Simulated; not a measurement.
This input for EuCd₂Sb₂ was spoiled on purpose:

```yaml
crystal:
  lattice:
    - [4.78537016339, 0.0, 0.0]
    - [-2.392685081695, 4.144252128008, 0.0]
    - [0.0, 0.0, 7.650530047]
  atoms:
    - { symbol: Cd, position: [0.6666666666667, 0.3333333333333, 0.3641894414] }
    - { symbol: Cd, position: [0.3333333333333, 0.6666666666667, 0.6358105586] }
    - { symbol: Eu, position: [0.0, 0.0, 0.0], spin: 7.0 }
    - { symbol: Sb, position: [0.6666666666667, 0.3333333333333, 0.7576108158] }
    - { symbol: Sb, position: [0.3333333333333, 0.6666666666667, 0.2423891842] }
basis:
  ecutwfc: 420
  ecutrho_ratio: 4
kpoints:
  mp_grid: { grid: [8, 8, 4], kspacing: 0.3 }
hamiltonian:
  xc: pbe
scf:
  occupations: { method: gaussian, width: 0.05 }
  max_iter: 75
output:
  forces: true
  stress: true
magnetization:
  spin_polarized: true
```

Launched as:
```sh
dft run input.yaml --threads 4 --pin off --max-ram 7168MiB --backend cpu --events-out ev --progress --plain --runs-dir out
```

Q: What is wrong with it?

A: Both a mesh and a spacing. Against the sound input: kpoints.mp_grid.kspacing: 0.3 (the cap on iterations is only a precaution).

What the program printed:

```
Error: invalid value for `kpoints.mp_grid.kspacing`: mutually exclusive with `grid` — set one or the other
```

The input was refused before any iteration. Cost: 0.05 s on 4 threads of Arm Neoverse V2, on a shared host, peak memory 0.087 GiB. The run before the change (PBE, 420 eV, 8×8×4 mesh) gave:

```tsv
run	P (GPa)	gap on the mesh (eV)	cell moment (μB)	largest force component (eV/Å)
sound	0.0	metal	6.97	0.003
```

The two runs also differ in their start: the sound one had the moments 0.00, 0.00, 7.55, 0.00, 0.00 μB typed, and went on from the state of an earlier run.

The chain of runs began from a structure of the Materials Project database, expanded in volume; all values here are this work's own. Such entries can be computed or ordered models and not known phases.

Of that run: Without a U the 4f levels of Eu lie too near the Fermi level, so their share of the states there, and what hangs on it, is overstated. The run wasn't fully tested for a lower electronic state.
